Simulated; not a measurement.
Crystal: Ba2CoWO6.

```
W Ba Co O
1.0
     0.00000    4.05399    4.05399
     4.05399    0.00000    4.05399
     4.05399    4.05399    0.00000
W Ba Co O
1 2 1 6
Direct
  0.50000 0.50000 0.50000
  0.75000 0.75000 0.75000
  0.25000 0.25000 0.25000
  0.00000 0.00000 0.00000
  0.73750 0.73750 0.26250
  0.26250 0.26250 0.73750
  0.73750 0.26250 0.73750
  0.26250 0.73750 0.73750
  0.26250 0.73750 0.26250
  0.73750 0.26250 0.26250
```

Base run:

* Program: an electronic-structure code
* Functional: PBEsol
* Potentials or basis: built-in PAW
* Cutoff: 420 eV (not typed: the program's choice for these potentials)
* k mesh: 5 × 5 × 5
* Occupations: fermi-dirac, width 0.05 eV
* Spin: collinear spin, ferromagnetic start
* Starting moments: [0.0, 0.0, 0.0, 2.0, 0.0, 0.0, 0.0, 0.0, 0.0, 0.0] μB
* Fixed moment: 2 μB

Its results: pressure -4.4 GPa; site moments W -0.01; Ba -0.00; Co +1.83; O +0.02 μB; largest force 0.669 eV/Å.

Q: After a change of settings the same cell gave: pressure -6.0 GPa; site moments W +0.00; Ba -0.00; Co +0.50; O -0.00 μB; largest force 0.882 eV/Å. Which change was it?
A. fixed moment from 2 μB to 1.5 μB; moments at the start from [0.0, 0.0, 0.0, 2.0, 0.0, 0.0, 0.0, 0.0, to [0.0, 0.0, 0.0, 1.5, 0.0, 0.0, 0.0, 0.0,
B. fixed moment from 2 μB to 2.5 μB; moments at the start from [0.0, 0.0, 0.0, 2.0, 0.0, 0.0, 0.0, 0.0, to [0.0, 0.0, 0.0, 2.5, 0.0, 0.0, 0.0, 0.0,
C. fixed moment from 2 μB to 0.5 μB; moments at the start from [0.0, 0.0, 0.0, 2.0, 0.0, 0.0, 0.0, 0.0, to [0.0, 0.0, 0.0, 0.5, 0.0, 0.0, 0.0, 0.0,
D. fixed moment from 2 μB to 4 μB; moments at the start from [0.0, 0.0, 0.0, 2.0, 0.0, 0.0, 0.0, 0.0, to [0.0, 0.0, 0.0, 4.0, 0.0, 0.0, 0.0, 0.0,

A: C.

Caveats: the total moment is fixed, so each spin has its own Fermi level; a cell with one magnetic atom can't hold antiferromagnetic order, which such compounds often take; the PAW data sets come from PBE, with cores solved anew for the run's functional, which leaves a small shift of forces and pressure; the thresholds are loose for stress.

Time and hardware: 7 timed runs behind this (PBEsol single point; inputs of 10 atoms) needed 4.5 to 5.7 s of wall time each (median 4.9 s), on 4 threads of Arm Neoverse V2. Launch command: `dft run input.yaml --threads 4 --pin off --max-ram 11264MiB --backend cpu --events-out ev --progress --plain --runs-dir out`. The hosts were shared, so the times are rough. The program was a development build.
